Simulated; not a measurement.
Trial inputs on KIO3

All trials start from this input:

```yaml
crystal:
  lattice:
    - [3.1550989494, 1.8215972278, 2.6789994021]
    - [-3.1550989494, 1.8215972278, 2.6789994021]
    - [0.0, -3.6431944555, 2.6789994021]
  atoms:
    - { symbol: K, position: [0.505789, 0.505789, 0.505789] }
    - { symbol: I, position: [0.004742, 0.004742, 0.004742] }
    - { symbol: O, position: [0.599984, 0.035378, 0.057337] }
    - { symbol: O, position: [0.035378, 0.057337, 0.599984] }
    - { symbol: O, position: [0.057337, 0.599984, 0.035378] }
basis:
  ecutwfc: 420
kpoints:
  mp_grid: { grid: [3, 3, 3] }
hamiltonian:
  xc: pbe
scf:
  occupations: { method: gaussian, width: 0.1 }
output:
  forces: true
  stress: true
  eigenvalues: true
```

Command:

```bash
dft run input.yaml --threads 1 --pin off --max-ram 1331MiB --backend cpu --events-out ev --progress --plain --runs-dir out
```

The run converges in 7 SCF iterations on 6 irreducible k-points: pressure 0.16 GPa, largest force 0.135 eV/Å, gap on the sampled k-points 3.90 eV.

These settings were drawn at random to show what each does; none of the numbers is a converged property of the crystal. Each trial's input is given as a difference from the reference's; energies are extrapolated to zero smearing where there is one, and pressure is positive in compression.

**Question.** Trial 1 (volume scaled):

```diff
 crystal:
   lattice:
-    - [3.1550989494, 1.8215972278, 2.6789994021]
-    - [-3.1550989494, 1.8215972278, 2.6789994021]
-    - [0.0, -3.6431944555, 2.6789994021]
+    - [3.2470463151, 1.8746830641, 2.7570720526]
+    - [-3.2470463151, 1.8746830641, 2.7570720526]
+    - [0.0, -3.7493661281, 2.7570720526]
-basis:
-  ecutwfc: 420
+basis: {}
 scf:
-  occupations: { method: gaussian, width: 0.1 }
+  occupations: { method: cold, width: 0.02 }
```

What happens?

**Answer.** The run converges in 7 SCF iterations on 6 irreducible k-points: energy 30.9 meV per atom above the reference, pressure -5.62 GPa, largest force 1.902 eV/Å, gap on the sampled k-points 3.50 eV.

**Question.** Trial 2:

```diff
 hamiltonian:
-  xc: pbe
+  xc: revpbe
 output:
+  populations: true
```

What happens?

**Answer.** The run converges in 7 SCF iterations on 6 irreducible k-points: pressure 2.12 GPa, largest force 0.166 eV/Å, gap on the sampled k-points 3.93 eV. Forces of revPBE on these PAW sets can be off by 10 %.

Wall time of the runs with 5 atoms in the input: revPBE single point, 3.8 s; PBE single point (2 runs), 3.6 to 4.2 s each. They ran on one thread (processor not recorded). The times give a sense of scale, and aren't a controlled comparison. The program was a development build.
